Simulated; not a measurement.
Crystal: ZrCu5.

```
Zr Cu
1.0
     0.00000    3.43500    3.43500
     3.43500    0.00000    3.43500
     3.43500    3.43500    0.00000
Zr Cu
1 5
Direct
  0.00000 0.00000 0.00000
  0.87500 0.37500 0.37500
  0.37500 0.37500 0.37500
  0.37500 0.37500 0.87500
  0.37500 0.87500 0.37500
  0.75000 0.75000 0.75000
```

```yaml
Program: an electronic-structure code
Task: single point
Functional: PBE
Potentials_or_basis: built-in PAW
Cutoff: "420 eV (not typed: the program's choice for these potentials)"
k_mesh: 7 × 7 × 7
Occupations: fermi-dirac, width 0.05 eV
Spin: no spin polarisation
```

On this cell: pressure 1.9 GPa; largest force zero by symmetry; band gap on the k mesh none (metal or under the smearing width).

The same run follows on a disturbed copy (atoms moved at random, drawn with an rms of 0.05 Å):

```xyz
6
Lattice="0.0000 3.4350 3.4350 3.4350 0.0000 3.4350 3.4350 3.4350 0.0000" Properties=species:S:1:pos:R:3 pbc="T T T"
Zr    0.0243    0.0305    0.0272
Cu    2.5546    4.2896    4.2901
Cu    2.6284    2.6165    2.5719
Cu    4.3205    4.2602    2.5884
Cu    4.2874    2.5176    4.2863
Cu    5.1736    5.1958    5.1675
```

Task: What does the disturbed cell give?

Result: The energy (extrapolated to zero smearing) moves by +9.6 meV/atom; pressure 2.3 GPa; largest force 0.670 eV/Å; band gap on the k mesh none (metal or under the smearing width).

Forces in eV/Å, atoms in the order of the input:
```
Zr  -0.122 -0.326 -0.299
Cu   0.648 -0.148 -0.052
Cu  -0.482 -0.347 -0.136
Cu   0.045  0.317  0.373
Cu  -0.076  0.645  0.166
Cu  -0.013 -0.141 -0.051
```

Stress tensor (GPa, compression positive):
```
2.41 0.50 0.52
0.50 2.36 0.19
0.52 0.19 2.11
```

Caveats: the cell's inner coordinates are idealised or old, which leaves forces on the atoms.

Time and hardware: of two timed runs behind this (PBE single point; inputs of 6 atoms), the shorter took 1.6 s of wall time and the longer 17 s, on 2 threads of AMD EPYC 9B45 (Zen 5). Launch command: `dft run input.yaml --threads 2 --pin off --max-ram 5120MiB --backend cpu --events-out ev --progress --plain --runs-dir out`. The hosts were shared with other jobs. The program was a development build.
